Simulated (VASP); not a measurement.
# Si3N4 (P31c) in VASP: single point with PBEsol

Aim: the single point of Si3N4 with PBEsol.

Program: VASP 6.6.1. These are calculated values, not measurements. Logs are shortened: lines on timing, memory, paths and dates and some standing lists are left out, and cuts for length are marked.

**1. The crystal as given**

It takes space group P31c (No. 159, trigonal). Conventional cell: a = 7.771 Å, b = 7.771 Å, c = 5.633 Å, α = 90.00°, β = 90.00°, γ = 120.00°. Around Si (site symmetry 1) lie 4 N at 1.73 to 1.75 Å. Si (site symmetry 1) has 4 N at 1.73 to 1.74 Å as nearest neighbours. Around N (site symmetry 1) lie 3 Si at 1.74 to 1.75 Å. Around N (site symmetry 3) lie 3 Si at 1.73 Å. N (site symmetry 1) is surrounded by 3 Si at 1.73 to 1.75 Å. Around N (site symmetry 3) lie 3 Si at 1.73 Å.

Measurements of this composition are mostly on another form, of space group No. 176.

**2. Single point, PBEsol**

INCAR reads:

```
ALGO = Fast ; EDIFF = 1E-6
ENCUT = 520 ; GGA = PS
ISIF = 2 ; ISMEAR = 0
LASPH = T ; LCHARG = F
LREAL = Auto ; LWAVE = F
NBANDS = 84 ; NELM = 100
PREC = Accurate ; SIGMA = 0.02
```

KPOINTS reads:

```
k-points
0
Gamma
  6 6 4
```

POSCAR reads:

```
Si3N4
1.0
    7.7712327430      0.0000000000      0.0000000000
   -3.8856163715      6.7300849742      0.0000000000
    0.0000000000      0.0000000000      5.6334481312
Si N
12 16
Direct
    0.0825020043      0.5707627296      0.1961761200
    0.4882607253      0.9174979957      0.1961761200
    0.9140818231      0.1675216591      0.9887804381
    0.5707627296      0.0825020043      0.6961761200
    0.0859181769      0.2534398360      0.4887804381
    0.1675216591      0.9140818231      0.4887804381
    0.4292372704      0.5117392747      0.1961761200
    0.7465601640      0.8324783409      0.4887804381
    0.9174979957      0.4882607253      0.6961761200
    0.5117392747      0.4292372704      0.6961761200
    0.8324783409      0.7465601640      0.9887804381
    0.2534398360      0.0859181769      0.9887804381
    0.3442414741      0.3895063598      0.4688977713
    0.0452648857      0.6557585259      0.4688977713
    0.3895063598      0.3442414741      0.9688977713
    0.6104936402      0.9547351143      0.4688977713
    0.0000000000      0.0000000000      0.9895832154
    0.9960610739      0.3151285645      0.7351037071
    0.0000000000      0.0000000000      0.4895832154
    0.6666666667      0.3333333333      0.6396703550
    0.6809325094      0.6848714355      0.2351037071
    0.6557585259      0.0452648857      0.9688977713
    0.9547351143      0.6104936402      0.9688977713
    0.3333333333      0.6666666667      0.1396703550
    0.0039389261      0.3190674906      0.2351037071
    0.3190674906      0.0039389261      0.7351037071
    0.6848714355      0.6809325094      0.7351037071
    0.3151285645      0.9960610739      0.2351037071
```

Potentials or basis: VASP PAW PBE potentials, release 64 (Si, N).

Run with:

```console
$ cat potpaw_PBE.64/Si/POTCAR potpaw_PBE.64/N/POTCAR > POTCAR
$ mpirun -np 1 vasp_std > vasp.out
```

OUTCAR:

```text
EDIFF = 1E-6
   ENCUT = 520
   GGA = PS
   ISIF = 2
   ISMEAR = 0
   LASPH = T
   LREAL = Auto
   NELM = 100
   PREC = Accurate

 ion  position               nearest neighbor table
   1  0.083  0.571  0.196-  24 1.73  23 1.74  25 1.75  14 1.75   6 2.92   7 2.95   2 2.95   3 2.97
                             5 2.98   9 3.03   9 3.03  11 3.11
   2  0.488  0.917  0.196-  24 1.73  22 1.74  28 1.75  16 1.75   8 2.92   1 2.95   7 2.95  12 2.97
                             6 2.98   4 3.03   4 3.03   3 3.11
   3  0.914  0.168  0.989-  25 1.73  17 1.73  18 1.74  22 1.74   4 2.92   1 2.97   9 2.98  12 3.00
                            11 3.00   5 3.04   5 3.04   2 3.11
   4  0.571  0.083  0.696-  20 1.73  16 1.74  26 1.75  22 1.75   3 2.92  10 2.95   9 2.95   6 2.97
                            12 2.98   2 3.03   2 3.03   8 3.11
   5  0.086  0.253  0.489-  18 1.73  19 1.73  25 1.74  13 1.74   7 2.92   9 2.97   1 2.98   6 3.00
                             8 3.00   3 3.04   3 3.04  10 3.11
   6  0.168  0.914  0.489-  26 1.73  19 1.73  28 1.74  14 1.74   1 2.92   4 2.97   2 2.98   8 3.00
                             5 3.00  12 3.04  12 3.04   9 3.11
   7  0.429  0.512  0.196-  24 1.73  15 1.74  21 1.75  13 1.75   5 2.92   1 2.95   2 2.95  11 2.97
                             8 2.98  10 3.03  10 3.03  12 3.11
   8  0.747  0.832  0.489-  27 1.73  19 1.73  21 1.74  16 1.74   2 2.92  10 2.97   7 2.98   6 3.00
                             5 3.00  11 3.04  11 3.04   4 3.11
   9  0.917  0.488  0.696-  20 1.73  14 1.74  18 1.75  23 1.75  11 2.92  10 2.95   4 2.95   5 2.97
[... 9 lines left out ...]
  15  0.390  0.344  0.969-   7 1.74  12 1.74  10 1.75
  16  0.610  0.955  0.469-   4 1.74   8 1.74   2 1.75
  17  0.000  0.000  0.990-  12 1.73   3 1.73  11 1.73
  18  0.996  0.315  0.735-   5 1.73   3 1.74   9 1.75
[... 8 lines left out ...]
  27  0.685  0.681  0.735-   8 1.73  11 1.74  10 1.75
  28  0.315  0.996  0.235-  12 1.73   6 1.74   2 1.75

  LATTYP: Found a hexagonal cell.
 ALAT       =     7.7712327430
 C/A-ratio  =     0.7249104894

  Lattice vectors:

 A1 = (   7.7712327430,   0.0000000000,   0.0000000000)
 A2 = (  -3.8856163715,   6.7300849742,   0.0000000000)
 A3 = (   0.0000000000,   0.0000000000,   5.6334481312)

Analysis of symmetry for initial positions (statically):
=====================================================================
 Subroutine PRICEL returns:
 Original cell was already a primitive cell.

 Routine SETGRP: Setting up the symmetry group for a
 hexagonal supercell.

 Subroutine GETGRP returns: Found  6 space group operations
 (whereof  3 operations were pure point group operations)
 out of a pool of 24 trial point group operations.

The static configuration has the point symmetry C_3 .
 The point group associated with its full space group is C_3v.

Analysis of symmetry for dynamics (positions and initial velocities):
=====================================================================
 Subroutine PRICEL returns:
 Original cell was already a primitive cell.

 Routine SETGRP: Setting up the symmetry group for a
 hexagonal supercell.

 Subroutine GETGRP returns: Found  6 space group operations
 (whereof  3 operations were pure point group operations)
 out of a pool of 24 trial point group operations.

The dynamic configuration has the point symmetry C_3 .
 The point group associated with its full space group is C_3v.

 Subroutine INISYM returns: Found  6 space group operations
 (whereof  3 operations are pure point group operations),
 and found     1 'primitive' translations

----------------------------------------------------------------------------------------

                                     Primitive cell

  volume of cell :     294.6353

  direct lattice vectors                    reciprocal lattice vectors
     7.771232743  0.000000000  0.000000000     0.128679713  0.074293267  0.000000000
    -3.885616371  6.730084974  0.000000000     0.000000000  0.148586534  0.000000000
     0.000000000  0.000000000  5.633448131     0.000000000  0.000000000  0.177511176

  length of vectors
     7.771232743  7.771232743  5.633448131     0.148586534  0.148586534  0.177511176

  position of ions in fractional coordinates (direct lattice)
     0.082502004  0.570762730  0.196176120
     0.488260725  0.917497996  0.196176120
     0.914081823  0.167521659  0.988780438
     0.570762730  0.082502004  0.696176120
     0.085918177  0.253439836  0.488780438
     0.167521659  0.914081823  0.488780438
[... 20 lines left out ...]
     0.684871435  0.680932509  0.735103707
     0.315128565  0.996061074  0.235103707

  ion indices of the primitive-cell ions
   primitive index   ion index
                 1           1
                 2           2
                 3           3
                 4           4
                 5           5
                 6           6
[... 20 lines left out ...]
                27          27
                28          28

----------------------------------------------------------------------------------------

 KPOINTS: k-points

Automatic generation of k-mesh.
 Grid dimensions read from file:
 generate k-points for:    6    6    4

 Generating k-lattice:

  Cartesian coordinates                     Fractional coordinates (reciprocal lattice)
     0.021446619  0.012382211  0.000000000     0.166666667  0.000000000  0.000000000
     0.000000000  0.024764422  0.000000000     0.000000000  0.166666667  0.000000000
     0.000000000  0.000000000  0.044377794     0.000000000  0.000000000  0.250000000

  Length of vectors
     0.024764422  0.024764422  0.044377794

  Shift w.r.t. Gamma in fractional coordinates (k-lattice)
     0.000000000  0.000000000  0.000000000

 Subroutine IBZKPT returns following result:
 ===========================================

 Found     24 irreducible k-points:

 Following reciprocal coordinates:
            Coordinates               Weight
  0.000000  0.000000  0.000000      1.000000
  0.166667  0.000000  0.000000      6.000000
  0.333333  0.000000  0.000000      6.000000
  0.500000  0.000000  0.000000      3.000000
  0.166667  0.166667  0.000000      6.000000
  0.333333  0.166667  0.000000     12.000000
[... 16 lines left out ...]
  0.333333  0.166667  0.500000     12.000000
  0.333333  0.333333  0.500000      2.000000
   k-points           NKPTS =     24   k-points in BZ     NKDIM =     24   number of bands    NBANDS=     84
   number of dos      NEDOS =    301   number of ions     NIONS =     28
   total plane-waves  NPLWV = 151200
   dimension x,y,z NGX =    60 NGY =   60 NGZ =   42
   dimension x,y,z NGXF=   120 NGYF=  120 NGZF=   84
   ions per type =              12  16
   NGX,Y,Z   is equivalent  to a cutoff of  12.84, 12.84, 12.39 a.u.
   NGXF,Y,Z  is equivalent  to a cutoff of  25.67, 25.67, 24.79 a.u.
 SYSTEM =  unknown system
   PREC   = accura    normal or accurate (medium, high low for compatibility)
   ISTART =      0    job   : 0-new  1-cont  2-samecut
   ICHARG =      2    charge: 1-file 2-atom 10-const
   ISPIN  =      1    spin polarized calculation?
   LNONCOLLINEAR =      F non collinear calculations
   LSORBIT =      F    spin-orbit coupling
   LASPH  =      T    aspherical Exc in radial PAW
   ENCUT  =  520.0 eV  38.22 Ry    6.18 a.u.  14.45 14.45 10.47*2*pi/ulx,y,z
   NELM   =    100;   NELMIN=  2; NELMDL= -5     # of ELM steps
   EDIFF  = 0.1E-05   stopping-criterion for ELM
   LREAL  =      T    real-space projection
   EDIFFG = 0.1E-04   stopping-criterion for IOM
   NSW    =      0    number of steps for IOM
   IBRION =     -1    ionic relax: 0-MD 1-quasi-New 2-CG
   NFREE  =      0    steps in history (QN), initial steepest desc. (CG)
   ISIF   =      2    stress and relaxation
   ISYM   =      2    0-nonsym 1-usesym 2-fastsym
   POTIM  = 0.5000    time-step for ionic-motion
   TEBEG  =    0.0;   TEEND  =   0.0 temperature during run
   PSTRESS=    0.0 pullay stress
   NELECT =     128.0000    total number of electrons
   NUPDOWN=      -1.0000    fix difference up-down
   EMIN   =  10.00;   EMAX   =-10.00  energy-range for DOS
   EFERMI =   0.00;   METHOD = LEGACY
   ISMEAR =     0;   SIGMA  =   0.02  broadening in eV -4-tet -1-fermi 0-gaus
   EFERMI_NEDOS =   21; number of points for ismear=-14 and -15
   IALGO  =     68    algorithm
   IMIX   =      4    mixing-type and parameters
     AMIX     =   0.40;   BMIX     =  1.00
     AMIX_MAG =   1.60;   BMIX_MAG =  1.00
  volume/ion in A,a.u.               =      10.52        71.01
  Fermi-wavevector in a.u.,A,eV,Ry     =   1.239890  2.343053 20.916614  1.537328
  Thomas-Fermi vector in A             =   2.374354
   LORBIT       =      0    0 simple, 1 ext, 2 COOP (PROOUT), +10 PAW based schemes
   GGA     = PS    functional components
   LHFCALC =     F    Hartree Fock is set to
   AEXX    =    0.0000 exact exchange contribution
   IVDW    =     0    specifies the selected vdW correction
   LEPSILON=     F    determine dielectric tensor
   LRPA    =     F    only Hartree local field effects (RPA)
 non-spin polarized calculation
 RMM-DIIS sequential band-by-band and
 Gauss-broadening in eV      SIGMA  =   0.02
  energy-cutoff  :      520.00
  volume of cell :      294.64
 maximum number of plane-waves:      7976
 NGX is ok and might be reduce to    60
   NGX = 29   NGY = 29   NGZ = 21

 number of electron     128.0000002 magnetization

 Free energy of the ion-electron system (eV)
  ---------------------------------------------------
  ext. energy  EPLUGINS =         0.00000000
  ---------------------------------------------------
  free energy    TOTEN  =      -240.76503459 eV

  energy without entropy =     -240.76503459  energy(sigma->0) =     -240.76503459

 E-fermi :   6.4190     XC(G=0): -10.9594

 val. band max:        6.3331704845   @ k =   0.3333   0.3333   0.0000
 cond. band min:      10.8767070001   @ k =   0.0000   0.0000   0.0000
 fundamental gap:      4.5435365156
 Fermi energy:         6.4189998642

 k-point     1 :       0.0000    0.0000    0.0000
  band No.  band energies     occupation
      1     -11.6949      2.00000
      2     -10.1067      2.00000
      3     -10.1067      2.00000
      4      -9.6500      2.00000
      5      -9.6500      2.00000
      6      -9.5999      2.00000
[... 1885 lines left out ...]
     75      13.1229      0.00000
     76      13.3875      0.00000
 [bands above 76 left out]

------------------------ aborting loop because EDIFF is reached ----------------------------------------

  FORCE on cell =-STRESS in cart. coord.  units (eV):
  Direction    XX          YY          ZZ          XY          YZ          ZX
  --------------------------------------------------------------------------------------
  -------------------------------------------------------------------------------------
  Total        0.3991508      0.3991508      0.3138886      0.0000000      0.0000000      0.0000000
  in kB        2.1705154      2.1705154      1.7068739      0.0000000      0.0000000      0.0000000
  external PRESSURE =       2.0159682 kB  Pullay stress =       0.0000000 kB

 VOLUME and BASIS-vectors are now :
 -----------------------------------------------------------------------------
  energy-cutoff  :      520.00
  volume of cell :      294.64
      direct lattice vectors                 reciprocal lattice vectors
     7.771232743  0.000000000  0.000000000     0.128679713  0.074293267  0.000000000
    -3.885616371  6.730084974  0.000000000     0.000000000  0.148586534  0.000000000
     0.000000000  0.000000000  5.633448131     0.000000000  0.000000000  0.177511176

 POSITION                                       TOTAL-FORCE (eV/Angst)
 -----------------------------------------------------------------------------------
     -1.57662      3.84128      1.10515        -0.011508     -0.002509     -0.006040
      0.22934      6.17484      1.10515         0.003581      0.011221     -0.006040
      6.45262      1.12744      5.57024         0.002374      0.000490      0.001601
      4.11496      0.55525      3.92187         0.003581     -0.011221     -0.006040
     -0.31708      1.70567      2.75352        -0.001611     -0.001811      0.001601
     -2.24992      6.15185      2.75352        -0.000762      0.002301      0.001601
[... 20 lines left out ...]
      2.67645      4.58273      4.14117         0.000736      0.002777      0.001589
     -1.42137      6.70358      1.32444        -0.002773      0.000751      0.001589
 -----------------------------------------------------------------------------------
    total drift:                               -0.000001     -0.000002      0.001968

  FREE ENERGIE OF THE ION-ELECTRON SYSTEM (eV)
  ---------------------------------------------------
  free  energy   TOTEN  =      -240.7650345888 eV

  energy  without entropy=     -240.7650345888  energy(sigma->0) =     -240.76503459
```

It took 11 min on 1 thread of AMD EPYC 9R45 (Zen 5), shared host; peak memory 0.56 GiB.

What came out:

| Quantity | Value |
| --- | --- |
| Free energy | -240.7650 eV |
| Pressure | 0.2 GPa |
| Largest force | 0.013 eV/Å |
| Band gap on the k mesh | 4.54 eV, indirect (least direct gap 4.61 eV) |

Forces on the atoms (eV/Å):
```
Si  -0.012 -0.003 -0.006
Si   0.004  0.011 -0.006
Si   0.002  0.000  0.002
Si   0.004 -0.011 -0.006
Si  -0.002 -0.002  0.002
Si  -0.001  0.002  0.002
Si   0.008 -0.009 -0.006
Si   0.002  0.000  0.002
Si   0.008  0.009 -0.006
Si  -0.012  0.003 -0.006
Si  -0.002  0.002  0.002
Si  -0.001 -0.002  0.002
N    0.002 -0.002  0.004
N   -0.003  0.000  0.004
N   -0.003  0.000  0.004
N    0.001  0.003  0.004
N    0.000  0.000  0.001
N    0.002 -0.002  0.002
N    0.000  0.000  0.001
N    0.000  0.000 -0.004
N    0.002  0.002  0.002
N    0.001 -0.003  0.004
N    0.002  0.002  0.004
N    0.000  0.000 -0.004
N    0.001 -0.003  0.002
N   -0.003 -0.001  0.002
N    0.001  0.003  0.002
N   -0.003  0.001  0.002
```

Caveat: the PAW data sets were made with another functional, which shifts forces and pressure a little. Expect the measured gap to be larger: semilocal functionals such as PBEsol lack the derivative discontinuity.
